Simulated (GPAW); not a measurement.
TiMo in GPAW: tuning density mixer

Input of the first run (density mixer default); the others differ in this setting and in those tied to it:

File run.py:

```python
from ase import Atoms
from ase.dft.bandgap import bandgap
from ase.io import write
from ase.units import GPa
from gpaw import GPAW, PW

atoms = Atoms(['Mo', 'Ti'],
              cell=[[1.593572, -2.3604228448, 0.0],
                    [1.593572, 2.3604228448, 0.0],
                    [0.0, 0.0, 4.2507215034]],
              scaled_positions=[[0.0, 0.0, 0.0],
                                [0.5, 0.5, 0.5]],
              pbc=True)

calc = GPAW(mode=PW(600),
            xc='LDA',
            kpts={'size': (8, 8, 5), 'gamma': True},
            occupations={'name': 'fermi-dirac', 'width': 0.05},
            nbands=26,
            convergence={'density': 1e-05, 'energy': 1e-05},
            maxiter=100,
            txt='gpaw.txt')
atoms.calc = calc
energy = atoms.get_potential_energy()
forces = atoms.get_forces()
stress = atoms.get_stress()
calc.write('gs.gpw')
write('result.traj', atoms)
print(f'Energy: {energy:.6f} eV')
print('Forces (eV/A):')
print(forces.round(4))
print('Stress (GPa):', (stress / GPa).round(3))
print('Fermi level:', round(calc.get_fermi_level(), 4), 'eV')
print(f'Gap: {bandgap(calc)[0]:.4f} eV, direct: {bandgap(calc, direct=True)[0]:.4f} eV')
```

Potentials or basis: the program's PAW data sets (release 1.2.1) made for this functional, pw.

The run is started by

```console
$ OMP_NUM_THREADS=1 python run.py
```

The cell comes from a database or a generator and needn't be the stable form of this composition.

Hardware: 1 thread of Arm Neoverse N1.

```csv
density mixer,energy less the last converged row (meV/atom),SCF cycles,wall time (s),peak memory (GiB)
default,0.00,11,62,0.18
pulay,0.00,14,75,0.18
pulay beta=0.02 nmaxold=8 weight=100.0,0.00,17,91,0.17
pulay beta=0.25 nmaxold=5 weight=1.0,0.00,13,70,0.17
msr1 nmaxold=20,0.00,11,62,0.18
msr1 beta=0.15,0.00,11,62,0.18
pulay beta=0.15 nmaxold=20 weight=50.0,0.00,13,70,0.17
msr1 weight=1.0,0.00,12,64,0.17
msr1 weight=100.0 beta=0.02,0.00,11,62,0.18
```

Fastest here: msr1 beta=0.15 (62 s), level within noise with default, pulay beta=0.25 nmaxold=5 weight=1.0, msr1 nmaxold=20, pulay beta=0.15 nmaxold=20 weight=50.0, msr1 weight=1.0, msr1 weight=100.0 beta=0.02; slowest of those that converged: pulay beta=0.02 nmaxold=8 weight=100.0 (91 s). These are single runs, one after another on one machine, so differences under about a fifth mean little.
